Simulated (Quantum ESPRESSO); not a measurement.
# Cd2SeS (P3m1) in Quantum ESPRESSO: a series of runs

One crystal, Cd2SeS, is run at these levels: LDA, PBEsol; tasks: band structure.

Program: Quantum ESPRESSO 7.5. These are calculated values, not measurements. Logs are shortened: lines on timing, memory, paths and dates and some standing lists are left out, and cuts for length are marked.

## 1. The structure

The structure is trigonal, space group P3m1 (No. 156). The conventional cell has a = 4.298 Å, b = 4.298 Å, c = 7.008 Å, α = 90.00°, β = 90.00°, γ = 120.00°. Cd (site symmetry 3m) is surrounded by 3 S at 2.60 Å and 1 Se at 2.69 Å. Cd (site symmetry 3m) is surrounded by 1 S at 2.58 Å and 3 Se at 2.66 Å. Se (site symmetry 3m) has 4 Cd at 2.66 to 2.69 Å as nearest neighbours. S (site symmetry 3m) is surrounded by 4 Cd at 2.58 to 2.60 Å.

The cell comes from a database or a generator and needn't be the stable form of this composition.

## 2. Band structure, LDA

Input file pw.in:

```
&CONTROL
  calculation = 'scf'
  prefix = 'pwscf'
  outdir = './tmp'
  pseudo_dir = './pseudo'
  tprnfor = .true.
  tstress = .true.
  disk_io = 'low'
/
&SYSTEM
  ibrav = 0
  celldm(1) = 8
  nat = 4
  ntyp = 3
  ecutwfc = 45
  ecutrho = 360
  nbnd = 26
  occupations = 'smearing'
  smearing = 'fd'
  degauss = 0.00367493
/
&ELECTRONS
  conv_thr = 8d-10
  electron_maxstep = 120
  mixing_beta = 0.5
/
ATOMIC_SPECIES
Cd   112.4140 cd_lda_v1.uspp.F.UPF
Se    78.9710 se_lda_v1.uspp.F.UPF
S     32.0600 s_lda_v1.4.uspp.F.UPF
CELL_PARAMETERS alat
  1.0151732536267   0.0000000000000   0.0000000000000
 -0.5075866268252   0.8791658268997   0.0000000000000
  0.0000000000000   0.0000000000000   1.6553700857936
ATOMIC_POSITIONS crystal
Cd     0.3333333333    0.6666666667    0.0096440000
Cd     0.0000000000    0.0000000000    0.4902270000
Se     0.3333333333    0.6666666667    0.6257460000
S      0.0000000000    0.0000000000    0.1223820000
K_POINTS automatic
7 7 4 0 0 0
```

Input file bands.in:

```
&CONTROL
  calculation = 'bands'
  prefix = 'pwscf'
  outdir = './tmp'
  pseudo_dir = './pseudo'
  disk_io = 'low'
  verbosity = 'high'
/
&SYSTEM
  ibrav = 0
  celldm(1) = 8
  nat = 4
  ntyp = 3
  ecutwfc = 45
  ecutrho = 360
  nbnd = 26
  occupations = 'smearing'
  smearing = 'fd'
  degauss = 0.00367493
/
&ELECTRONS
  conv_thr = 1d-08
  electron_maxstep = 120
  mixing_beta = 0.5
  diago_full_acc = .true.
  startingwfc = 'random'
/
ATOMIC_SPECIES
Cd   112.4140 cd_lda_v1.uspp.F.UPF
Se    78.9710 se_lda_v1.uspp.F.UPF
S     32.0600 s_lda_v1.4.uspp.F.UPF
CELL_PARAMETERS alat
  1.0151732536267   0.0000000000000   0.0000000000000
 -0.5075866268252   0.8791658268997   0.0000000000000
  0.0000000000000   0.0000000000000   1.6553700857936
ATOMIC_POSITIONS crystal
Cd     0.3333333333    0.6666666667    0.0096440000
Cd     0.0000000000    0.0000000000    0.4902270000
Se     0.3333333333    0.6666666667    0.6257460000
S      0.0000000000    0.0000000000    0.1223820000
K_POINTS crystal
60
 0.0000000000  0.0000000000  0.0000000000 1
 0.0625000000  0.0000000000  0.0000000000 1
 0.1250000000  0.0000000000  0.0000000000 1
 0.1875000000  0.0000000000  0.0000000000 1
 0.2500000000  0.0000000000  0.0000000000 1
 0.3125000000  0.0000000000  0.0000000000 1
 0.3750000000  0.0000000000  0.0000000000 1
 0.4375000000  0.0000000000  0.0000000000 1
 0.5000000000  0.0000000000  0.0000000000 1
 0.4583333333  0.0833333333  0.0000000000 1
 0.4166666667  0.1666666667  0.0000000000 1
 0.3750000000  0.2500000000  0.0000000000 1
 0.3333333333  0.3333333333  0.0000000000 1
 0.2962962963  0.2962962963  0.0000000000 1
 0.2592592593  0.2592592593  0.0000000000 1
 0.2222222222  0.2222222222  0.0000000000 1
 0.1851851852  0.1851851852  0.0000000000 1
 0.1481481481  0.1481481481  0.0000000000 1
 0.1111111111  0.1111111111  0.0000000000 1
 0.0740740741  0.0740740741  0.0000000000 1
 0.0370370370  0.0370370370  0.0000000000 1
 0.0000000000  0.0000000000  0.0000000000 1
 0.0000000000  0.0000000000  0.1250000000 1
 0.0000000000  0.0000000000  0.2500000000 1
 0.0000000000  0.0000000000  0.3750000000 1
 0.0000000000  0.0000000000  0.5000000000 1
 0.0625000000  0.0000000000  0.5000000000 1
 0.1250000000  0.0000000000  0.5000000000 1
 0.1875000000  0.0000000000  0.5000000000 1
 0.2500000000  0.0000000000  0.5000000000 1
 0.3125000000  0.0000000000  0.5000000000 1
 0.3750000000  0.0000000000  0.5000000000 1
 0.4375000000  0.0000000000  0.5000000000 1
 0.5000000000  0.0000000000  0.5000000000 1
 0.4666666667  0.0666666667  0.5000000000 1
 0.4333333333  0.1333333333  0.5000000000 1
 0.4000000000  0.2000000000  0.5000000000 1
 0.3666666667  0.2666666667  0.5000000000 1
 0.3333333333  0.3333333333  0.5000000000 1
 0.3000000000  0.3000000000  0.5000000000 1
 0.2666666667  0.2666666667  0.5000000000 1
 0.2333333333  0.2333333333  0.5000000000 1
 0.2000000000  0.2000000000  0.5000000000 1
 0.1666666667  0.1666666667  0.5000000000 1
 0.1333333333  0.1333333333  0.5000000000 1
 0.1000000000  0.1000000000  0.5000000000 1
 0.0666666667  0.0666666667  0.5000000000 1
 0.0333333333  0.0333333333  0.5000000000 1
 0.0000000000  0.0000000000  0.5000000000 1
 0.5000000000  0.0000000000  0.5000000000 1
 0.5000000000  0.0000000000  0.4000000000 1
 0.5000000000  0.0000000000  0.3000000000 1
 0.5000000000  0.0000000000  0.2000000000 1
 0.5000000000  0.0000000000  0.1000000000 1
 0.5000000000  0.0000000000  0.0000000000 1
 0.3333333333  0.3333333333  0.0000000000 1
 0.3333333333  0.3333333333  0.1250000000 1
 0.3333333333  0.3333333333  0.2500000000 1
 0.3333333333  0.3333333333  0.3750000000 1
 0.3333333333  0.3333333333  0.5000000000 1
```

Potentials or basis: GBRV 1.5 LDA.

On the command line:

```sh
OMP_NUM_THREADS=1 mpirun -n 2 pw.x -nk 2 -in pw.in > pw.out
OMP_NUM_THREADS=1 mpirun -n 2 pw.x -nk 2 -in bands.in > bands.out
```

pw.out:

```text
This program is part of the open-source Quantum ESPRESSO suite
     for quantum simulation of materials; please cite
         "P. Giannozzi et al., J. Phys.:Condens. Matter 21 395502 (2009);
         "P. Giannozzi et al., J. Phys.:Condens. Matter 29 465901 (2017);
         "P. Giannozzi et al., J. Chem. Phys. 152 154105 (2020);
     in publications or presentations arising from this work. More details at

     Message from routine setup:
     using ibrav=0 with symmetry is DISCOURAGED, use correct ibrav instead

     K-points division:     npool     =       2
     Subspace diagonalization in iterative solution of the eigenvalue problem:
     a serial algorithm will be used

     G-vector sticks info
     --------------------
     sticks:   dense  smooth     PW     G-vecs:    dense   smooth      PW
     Sum        1639     823    241                87337    30903    4795

     Using Slab Decomposition

     bravais-lattice index     =            0
     lattice parameter (alat)  =       8.0000  a.u.
     unit-cell volume          =     756.4427 (a.u.)^3
     number of atoms/cell      =            4
     number of atomic types    =            3
     number of electrons       =        36.00
     number of Kohn-Sham states=           26
     kinetic-energy cutoff     =      45.0000  Ry
     charge density cutoff     =     360.0000  Ry
     scf convergence threshold =      8.0E-10
     mixing beta               =       0.5000
     number of iterations used =            8  plain     mixing
     Exchange-correlation=  SLA  PZ   NOGX NOGC
                           (   1   1   0   0   0   0   0)

     celldm(1)=   8.000000  celldm(2)=   0.000000  celldm(3)=   0.000000
     celldm(4)=   0.000000  celldm(5)=   0.000000  celldm(6)=   0.000000

     crystal axes: (cart. coord. in units of alat)
               a(1) = (   1.015173   0.000000   0.000000 )
               a(2) = (  -0.507587   0.879166   0.000000 )
               a(3) = (   0.000000   0.000000   1.655370 )

     reciprocal axes: (cart. coord. in units 2 pi/alat)
               b(1) = (  0.985054  0.568721 -0.000000 )
               b(2) = (  0.000000  1.137442  0.000000 )
               b(3) = (  0.000000 -0.000000  0.604095 )

     PseudoPot. # 1 for Cd read from file:
     cd_lda_v1.uspp.F.UPF
     Pseudo is Ultrasoft + core correction, Zval = 12.0
     Generated by new atomic code, or converted to UPF format
     Using radial grid of  889 points,  6 beta functions with:
                l(1) =   0
                l(2) =   0
                l(3) =   1
                l(4) =   1
                l(5) =   2
                l(6) =   2
     Q(r) pseudized with  6 coefficients,  rinner =    1.000   1.000   1.000
                                                       1.000   1.000

     PseudoPot. # 2 for Se read from file:
     se_lda_v1.uspp.F.UPF
     Pseudo is Ultrasoft + core correction, Zval =  6.0
     Generated by new atomic code, or converted to UPF format
     Using radial grid of  877 points,  6 beta functions with:
                l(1) =   0
                l(2) =   0
                l(3) =   1
                l(4) =   1
                l(5) =   2
                l(6) =   2
     Q(r) pseudized with  8 coefficients,  rinner =    1.300   1.300   1.300
                                                       1.300   1.300

     PseudoPot. # 3 for S  read from file:
     s_lda_v1.4.uspp.F.UPF
     Pseudo is Ultrasoft + core correction, Zval =  6.0
     Generated by new atomic code, or converted to UPF format
     Using radial grid of  907 points,  6 beta functions with:
                l(1) =   0
                l(2) =   0
                l(3) =   1
                l(4) =   1
                l(5) =   2
                l(6) =   2
     Q(r) pseudized with  8 coefficients,  rinner =    1.300   1.300   1.300
                                                       1.300   1.300

     atomic species   valence    mass     pseudopotential
     Cd               12.00   112.41400     Cd( 1.00)
     Se                6.00    78.97100     Se( 1.00)
     S                 6.00    32.06000     S ( 1.00)

      6 Sym. Ops. (no inversion) found

   Cartesian axes

     site n.     atom                  positions (alat units)
         1        Cd     tau(   1) = (  -0.0000000   0.5861106   0.0159644  )
         2        Cd     tau(   2) = (   0.0000000   0.0000000   0.8115071  )
         3        Se     tau(   3) = (  -0.0000000   0.5861106   1.0358412  )
         4        S      tau(   4) = (   0.0000000   0.0000000   0.2025875  )

     number of k points=    28  Fermi-Dirac smearing, width (Ry)=  0.0037
                       cart. coord. in units 2pi/alat
        k(    1) = (   0.0000000   0.0000000   0.0000000), wk =   0.0102041
        k(    2) = (   0.0000000   0.0000000   0.1510236), wk =   0.0204082
        k(    3) = (   0.0000000   0.0000000  -0.3020473), wk =   0.0102041
[... 17 lines left out ...]

     Self-consistent Calculation

     iteration #  1     ecut=    45.00 Ry     beta= 0.50
     Davidson diagonalization with overlap
     ethr =  1.00E-02,  avg # of iterations =  4.2

     Threshold (ethr) on eigenvalues was too large:
     Diagonalizing with lowered threshold

     Davidson diagonalization with overlap
     ethr =  5.34E-04,  avg # of iterations =  2.0

     negative rho (up, down):  3.955E-02 0.000E+00

     total energy              =    -296.41521258 Ry
     estimated scf accuracy    <       0.18876254 Ry

     iteration #  2     ecut=    45.00 Ry     beta= 0.50
     Davidson diagonalization with overlap
     ethr =  5.24E-04,  avg # of iterations =  2.0

     negative rho (up, down):  4.006E-02 0.000E+00

     total energy              =    -296.46823175 Ry
     estimated scf accuracy    <       0.02029023 Ry

     iteration #  3     ecut=    45.00 Ry     beta= 0.50
     Davidson diagonalization with overlap
     ethr =  5.64E-05,  avg # of iterations =  3.7
[... 51 lines left out ...]
     iteration #  9     ecut=    45.00 Ry     beta= 0.50
     Davidson diagonalization with overlap
     ethr =  1.00E-10,  avg # of iterations =  5.3

     negative rho (up, down):  4.051E-02 0.000E+00

     total energy              =    -296.47108792 Ry
     estimated scf accuracy    <          1.5E-09 Ry

     iteration # 10     ecut=    45.00 Ry     beta= 0.50
     Davidson diagonalization with overlap
     ethr =  4.12E-12,  avg # of iterations =  8.7

     negative rho (up, down):  4.051E-02 0.000E+00

     End of self-consistent calculation

          k = 0.0000 0.0000 0.0000 (  3863 PWs)   bands (ev):

    -7.7866  -7.3579  -3.1813  -3.1813  -3.1657  -3.0651  -3.0651  -2.8577
    -2.8577  -2.7540  -2.7540  -2.5133   0.2780   3.6709   3.6709   4.3967
     4.5588   4.5588   4.9442   6.6617  10.4275  10.4275  10.7252  11.5348
    11.5348  11.6869

          k = 0.0000 0.0000 0.1510 (  3850 PWs)   bands (ev):

    -7.7409  -7.4024  -3.1784  -3.1784  -3.1266  -3.0733  -3.0733  -2.8491
    -2.8491  -2.7580  -2.7580  -2.6982   0.7801   3.2591   3.7413   3.7413
     4.4742   4.4742   5.9632   6.7466  10.2216  10.5096  10.5096  11.1064
    11.2722  11.2722

          k = 0.0000 0.0000-0.3020 (  3844 PWs)   bands (ev):

    -7.6769  -7.4652  -3.1749  -3.1749  -3.0820  -3.0820  -3.0112  -2.9378
    -2.8397  -2.8397  -2.7629  -2.7629   1.8387   1.9963   3.8325   3.8325
     4.3686   4.3686   6.5606   6.8534   9.9469  10.4006  10.7279  10.7279
    10.8953  10.8953
[... 136 lines left out ...]
    -7.4088  -7.2137  -3.0833  -3.0351  -2.9858  -2.9434  -2.8677  -2.8490
    -2.8115  -2.7743  -2.4742  -2.3699   0.5732   0.8121   1.8802   2.7689
     2.8509   3.3276   8.2720   8.7208   9.3920  10.2603  10.7005  11.2203
    12.5278  12.9663

          k = 0.2814 0.4875-0.3020 (  3840 PWs)   bands (ev):

    -7.4020  -7.2132  -3.0501  -3.0414  -3.0081  -2.9695  -2.8680  -2.8589
    -2.8082  -2.7785  -2.4269  -2.4161   0.5085   0.6402   2.1618   2.4731
     3.2784   3.5075   8.1208   8.1875   9.8240  10.0989  10.5290  10.8936
    12.4500  12.6915

          k = 0.0000-0.1625 0.1510 (  3868 PWs)   bands (ev):

    -7.6859  -7.3678  -3.1557  -3.1508  -3.0931  -3.0485  -3.0421  -2.8664
    -2.8460  -2.7848  -2.7569  -2.6329   0.8423   2.7201   3.2197   3.5413
     4.0469   4.3056   6.5476   7.4914   9.7443  10.2431  10.8082  10.8385
    11.5598  11.6351

          k = 0.0000-0.3250 0.1510 (  3867 PWs)   bands (ev):

    -7.5584  -7.2919  -3.1174  -3.0966  -3.0110  -2.9917  -2.9423  -2.8901
    -2.8321  -2.7741  -2.7488  -2.5151   0.8049   1.6807   2.4181   3.1353
     3.7632   3.9560   7.0828   8.0971   9.4515   9.7401  11.3049  11.3857
    11.7490  12.5485

          k = 0.0000-0.4875 0.1510 (  3861 PWs)   bands (ev):

    -7.4513  -7.2344  -3.0961  -3.0650  -2.9848  -2.9458  -2.9081  -2.8397
    -2.8118  -2.7336  -2.6059  -2.4300   0.4281   0.8984   2.3716   2.8404
     3.4771   3.6976   7.1871   7.9082   9.4877   9.6686  11.3956  11.5847
    12.1585  13.4262

          k =-0.1407-0.4062 0.1510 (  3850 PWs)   bands (ev):

    -7.4762  -7.2471  -3.0906  -3.0744  -2.9855  -2.9650  -2.9012  -2.8591
    -2.8126  -2.7658  -2.6683  -2.4286   0.6313   1.1820   2.3637   2.6424
     3.3765   3.6614   7.5592   8.5551   9.4648   9.7701  10.7671  11.3376
    12.0572  12.8331

     the Fermi energy is     4.7816 ev

!    total energy              =    -296.47108793 Ry
     estimated scf accuracy    <          1.2E-10 Ry
     smearing contrib. (-TS)   =      -0.00001487 Ry
     internal energy E=F+TS    =    -296.47107306 Ry

     The total energy is F=E-TS. E is the sum of the following terms:
     one-electron contribution =     -85.71518495 Ry
     hartree contribution      =      68.33741313 Ry
     xc contribution           =    -115.54157400 Ry
     ewald contribution        =    -163.55172724 Ry

     convergence has been achieved in  10 iterations

     negative rho (up, down):  4.051E-02 0.000E+00

     Forces acting on atoms (cartesian axes, Ry/au):

     atom    1 type  1   force =     0.00000000    0.00000000    0.00059378
     atom    2 type  1   force =     0.00000000   -0.00000000   -0.00071975
     atom    3 type  2   force =     0.00000000    0.00000000   -0.00064613
     atom    4 type  3   force =     0.00000000    0.00000000    0.00077211

     Total force =     0.001373     Total SCF correction =     0.000026

     Computing stress (Cartesian axis) and pressure

     negative rho (up, down):  4.051E-02 0.000E+00
          total   stress  (Ry/bohr**3)                   (kbar)     P=      -46.10
  -0.00031393  -0.00000000   0.00000000          -46.18       -0.00        0.00
  -0.00000000  -0.00031393   0.00000000           -0.00      -46.18        0.00
   0.00000000  -0.00000000  -0.00031223            0.00       -0.00      -45.93

=------------------------------------------------------------------------------=
   JOB DONE.
=------------------------------------------------------------------------------=
```

Wall time 3 min (2 MPI ranks of Arm Neoverse V1, shared host); peak memory 0.48 GiB.

What came out:

| Quantity | Value |
| --- | --- |
| Free energy | -4033.6946 eV |
| Pressure | -4.6 GPa |
| Largest force | 0.020 eV/Å |
| Band gap on the k mesh | 0.39 eV, direct |
| Band gap along the path | 0.39 eV, direct |

Forces in eV/Å, atoms in the order of the input:
```
Cd   0.000  0.000  0.015
Cd   0.000  0.000 -0.019
Se   0.000  0.000 -0.017
S    0.000  0.000  0.020
```

Levels at the corners of the path, in eV from the valence-band top:
| point | band 14 | band 15 | band 16 | band 17 | band 18 | band 19 | band 20 | band 21 | band 22 | band 23 |
| --- | --- | --- | --- | --- | --- | --- | --- | --- | --- | --- |
| Γ | -0.89 | -0.89 | -0.16 | 0.00 | 0.00 | 0.39 | 2.10 | 5.87 | 5.87 | 6.17 |
| M | -3.57 | -2.59 | -1.88 | -1.33 | -0.75 | 2.97 | 3.30 | 4.66 | 5.72 | 6.47 |
| K | -3.67 | -2.99 | -1.92 | -1.76 | -1.63 | 4.19 | 4.23 | 4.61 | 6.64 | 6.83 |
| Γ | -0.89 | -0.89 | -0.16 | 0.00 | 0.00 | 0.39 | 2.10 | 5.87 | 5.87 | 6.17 |
| A | -2.56 | -0.73 | -0.73 | -0.19 | -0.19 | 2.00 | 2.29 | 5.39 | 5.84 | 6.17 |
| L | -4.05 | -1.58 | -1.48 | -1.25 | -1.11 | 2.80 | 2.84 | 4.67 | 4.92 | 7.00 |
| H | -3.95 | -2.53 | -2.22 | -1.26 | -1.02 | 3.61 | 3.67 | 5.43 | 5.52 | 5.85 |
| A | -2.56 | -0.73 | -0.73 | -0.19 | -0.19 | 2.00 | 2.29 | 5.39 | 5.84 | 6.17 |
| L | -4.05 | -1.58 | -1.48 | -1.25 | -1.11 | 2.80 | 2.84 | 4.67 | 4.92 | 7.00 |
| M | -3.57 | -2.59 | -1.88 | -1.33 | -0.75 | 2.97 | 3.30 | 4.66 | 5.72 | 6.47 |
| K | -3.67 | -2.99 | -1.92 | -1.76 | -1.63 | 4.19 | 4.23 | 4.61 | 6.64 | 6.83 |
| H | -3.95 | -2.53 | -2.22 | -1.26 | -1.02 | 3.61 | 3.67 | 5.43 | 5.52 | 5.85 |

## 3. Band structure, PBEsol

Edit pw.in of step 2 so:

```diff
@@ -27,5 +27,5 @@
 ATOMIC_SPECIES
-Cd   112.4140 cd_lda_v1.uspp.F.UPF
-Se    78.9710 se_lda_v1.uspp.F.UPF
-S     32.0600 s_lda_v1.4.uspp.F.UPF
+Cd   112.4140 cd_pbesol_v1.uspp.F.UPF
+Se    78.9710 se_pbesol_v1.uspp.F.UPF
+S     32.0600 s_pbesol_v1.4.uspp.F.UPF
 CELL_PARAMETERS alat
```

Edit bands.in of step 2 so:

```diff
@@ -28,5 +28,5 @@
 ATOMIC_SPECIES
-Cd   112.4140 cd_lda_v1.uspp.F.UPF
-Se    78.9710 se_lda_v1.uspp.F.UPF
-S     32.0600 s_lda_v1.4.uspp.F.UPF
+Cd   112.4140 cd_pbesol_v1.uspp.F.UPF
+Se    78.9710 se_pbesol_v1.uspp.F.UPF
+S     32.0600 s_pbesol_v1.4.uspp.F.UPF
 CELL_PARAMETERS alat
```

Potentials or basis: GBRV 1.5 PBEsol.

On the command line:

```sh
OMP_NUM_THREADS=1 mpirun -n 2 pw.x -nk 2 -in pw.in > pw.out
OMP_NUM_THREADS=1 mpirun -n 2 pw.x -nk 2 -in bands.in > bands.out
```

Wall time 2.8 min (2 MPI ranks of Arm Neoverse V1, shared host); peak memory 0.48 GiB.

The run converged. Its results:

```yaml
Free_energy: -4033.4390 eV
Pressure: -2.7 GPa
Largest_force: 0.029 eV/Å
Band_gap_on_the_k_mesh: 0.54 eV, direct
Band_gap_along_the_path: 0.54 eV, direct
```

Forces on the atoms (eV/Å):
```
Cd   0.000  0.000  0.025
Cd   0.000  0.000 -0.029
Se   0.000  0.000  0.001
S    0.000  0.000  0.003
```

Levels at the corners of the path, in eV from the valence-band top:
```
point  band 16  band 17  band 18  band 19  band 20  band 21
    Γ    -0.16     0.00     0.00     0.54     2.23     5.95
    M    -1.87    -1.32    -0.74     3.08     3.40     4.73
    K    -1.91    -1.75    -1.62     4.29     4.31     4.71
    Γ    -0.16     0.00     0.00     0.54     2.23     5.95
    A    -0.73    -0.19    -0.19     2.13     2.41     5.47
    L    -1.47    -1.24    -1.10     2.91     2.95     4.75
    H    -2.21    -1.26    -1.02     3.72     3.77     5.51
    A    -0.73    -0.19    -0.19     2.13     2.41     5.47
    L    -1.47    -1.24    -1.10     2.91     2.95     4.75
    M    -1.87    -1.32    -0.74     3.08     3.40     4.73
    K    -1.91    -1.75    -1.62     4.29     4.31     4.71
    H    -2.21    -1.26    -1.02     3.72     3.77     5.51
```

PBEsol gaps usually lie below the measured ones, often by a third to a half.

## 4. For comparison

An earlier run on the cell as given: functional PBE; potentials or basis SSSP 1.3 efficiency PBE; cutoff 816 eV; density cutoff 6531 eV; k mesh 7 × 7 × 4; occupations fermi-dirac, width 0.05 eV; no spin polarisation.

* Pressure: -0.3 GPa
* Largest force: 0.040 eV/Å
* Band gap on the k mesh: 0.66 eV, direct

## 5. The runs side by side

```tsv
task	level	potentials or basis	cutoff (eV)	form of the LDA correlation	gap on the mesh (eV)	pressure (GPa)	largest force (eV/Å)
band structure	LDA	GBRV 1.5 LDA	612	PZ81	0.39	-4.6	0.02
band structure	PBEsol	GBRV 1.5 PBEsol	612	-	0.54	-2.7	0.03
single point	PBE	SSSP 1.3 efficiency PBE	816	-	0.66	-0.3	0.04
```

Alike in all rows: no spin polarisation; cell as given; k mesh 7 × 7 × 4; smearing fermi-dirac 0.05 eV.

Absolute energies hang on the potentials; compare differences alone.
